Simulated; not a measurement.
## What moves the field gradients of YVO₄?

Cell of run 1: a structure deposited in the COD.

```yaml
crystal:
  lattice:
    - [-3.55915, 3.55915, 3.14465]
    - [3.55915, -3.55915, 3.14465]
    - [3.55915, 3.55915, -3.14465]
  atoms:
    - { symbol: Y, position: [0.75000, 0.25000, 0.50000] }
    - { symbol: Y, position: [0.00000, 0.00000, 0.00000] }
    - { symbol: V, position: [0.50000, 0.50000, 0.00000] }
    - { symbol: V, position: [0.25000, 0.75000, 0.50000] }
    - { symbol: O, position: [0.51000, 0.32580, 0.18420] }
    - { symbol: O, position: [0.07580, 0.39160, 0.31580] }
    - { symbol: O, position: [0.14160, 0.32580, 0.81580] }
    - { symbol: O, position: [0.07580, 0.76000, 0.68420] }
    - { symbol: O, position: [0.24000, 0.92420, 0.31580] }
    - { symbol: O, position: [0.67420, 0.49000, 0.81580] }
    - { symbol: O, position: [0.60840, 0.92420, 0.68420] }
    - { symbol: O, position: [0.67420, 0.85840, 0.18420] }
```

Atom numbers follow the list; atoms alike are taken as one site, whose name carries the number of the first.

Relaxed positions (PBE, cell held):

```
CELL_PARAMETERS angstrom
-3.55915 3.55915 3.14465
3.55915 -3.55915 3.14465
3.55915 3.55915 -3.14465
ATOMIC_POSITIONS crystal
Y 0.75000 0.25000 0.50000
Y 0.00000 0.00000 0.00000
V 0.50000 0.50000 0.00000
V 0.25000 0.75000 0.50000
O 0.51108 0.32595 0.18513
O 0.07595 0.39082 0.31487
O 0.14082 0.32595 0.81487
O 0.07595 0.76108 0.68513
O 0.23892 0.92405 0.31487
O 0.67405 0.48892 0.81487
O 0.60918 0.92405 0.68513
O 0.67405 0.85918 0.18513
```

All runs are DFT with the program (plane waves and PAW, scalar-relativistic unless spin–orbit coupling is named, Γ-centred meshes, Fermi–Dirac smearing where given) in this cell.

Run 1: PBE, gradients read without the response of the cores, atoms as given; 420 eV, 5×5×5 k-points, smearing 0.02 eV.
Run 2: PBE, gradients read without the response of the cores, atoms relaxed; 420 eV, 5×5×5 k-points, smearing 0.02 eV.
Run 3: r2SCAN, gradients read without the response of the cores, at the relaxed atoms; 500 eV, 5×5×5 k-points, smearing 0.02 eV.
Run 4: PBE with spin–orbit coupling, gradients read without the response of the cores, at the relaxed atoms; 420 eV, 5×5×5 k-points, smearing 0.02 eV.

```json
{"run": "1", "Y V_zz (η)": "4.33 (0.00)", "V V_zz (η)": "-4.24 (0.00)", "O V_zz (η)": "1.84 (0.95)"}
{"run": "2", "Y V_zz (η)": "4.76 (0.00)", "V V_zz (η)": "-4.01 (0.00)", "O V_zz (η)": "1.87 (0.97)"}
{"run": "3", "Y V_zz (η)": "?", "V V_zz (η)": "?", "O V_zz (η)": "?"}
{"run": "4", "Y V_zz (η)": "4.76 (0.00)", "V V_zz (η)": "-4.01 (0.00)", "O V_zz (η)": "1.87 (0.97)"}
```

V_zz in 10²¹ V/m².

Q: Estimate the row of run 3.

A: Y: 4.72 (0.00); V: -4.11 (0.00); O: 2.12 (0.72). It lies nearest to run 2, from whose tensors on these sites it differs by 0.28 at most (largest principal value of the difference, on O). Taken one at a time, the positions of the atoms (as given or relaxed) move the tensors on these sites by up to 0.43 (largest principal value of the change, on Y), the functional (r2SCAN with its higher cutoff) by 0.28 (O), spin–orbit coupling by 0.00.

In run 3 the atoms aren't at the calculated equilibrium (largest force 0.36 eV/Å).

Run times: 4 timed runs behind this (inputs of 12 atoms) took 4.2 to 35 s of wall time each, on one thread of AMD EPYC 9R45 (Zen 5). Launch command: `dft run input.yaml --threads 1 --pin off --max-ram 3072MiB --backend cpu --events-out ev --progress --plain --runs-dir out`. The hosts were shared, so the times are rough. The program was a development build.
